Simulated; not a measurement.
## Cs: one input, then a changed one

Structure from Materials Project entry mp-1055940 (possibly hypothetical), not relaxed further.

First run: DFT, LDA, all-electron LAPW, scalar-relativistic.

Command: `dft run input.yaml --threads 1 --pin off --max-ram 2048MiB --backend cpu --events-out ev --progress --plain --runs-dir out` The run took about 3.7 s on 1 thread of a shared machine.

```yaml
crystal:
  lattice:
    - [0.0, 3.94833574, 3.94833574]
    - [3.94833574, 0.0, 3.94833574]
    - [3.94833574, 3.94833574, 0.0]
  atoms:
    - { symbol: Cs, position: [0.0, 0.0, 0.0] }
kpoints:
  mp_grid: { grid: [8, 8, 8] }
scf:
  occupations: { method: fermi_dirac, width: 0.08 }
hamiltonian:
  xc: lda
  pseudopotentials:
    kind: all_electron
    lapw: { basis_error: 0.00025, muffin_tin_radii: { Cs: 1.675 } }
output:
  forces: true
  stress: true
  eigenvalues: true
```

Result: converged; pressure -0.39 GPa; 6 SCF iterations.

Spin–orbit coupling is left out, though it moves levels of the heavy atoms by tenths of an eV or more.

The input is then changed:

```diff
@@ -7,9 +7,10 @@
     - { symbol: Cs, position: [0.0, 0.0, 0.0] }
 kpoints:
-  mp_grid: { grid: [8, 8, 8] }
+  mp_grid: { grid: [3, 3, 3] }
 scf:
   occupations: { method: fermi_dirac, width: 0.08 }
+  n_extra_bands: 1
 hamiltonian:
-  xc: lda
+  xc: rpbe
   pseudopotentials:
     kind: all_electron
```

(1) What does the second run give?

Results:

(1) It converged; pressure 0.08 GPa; 5 SCF iterations.
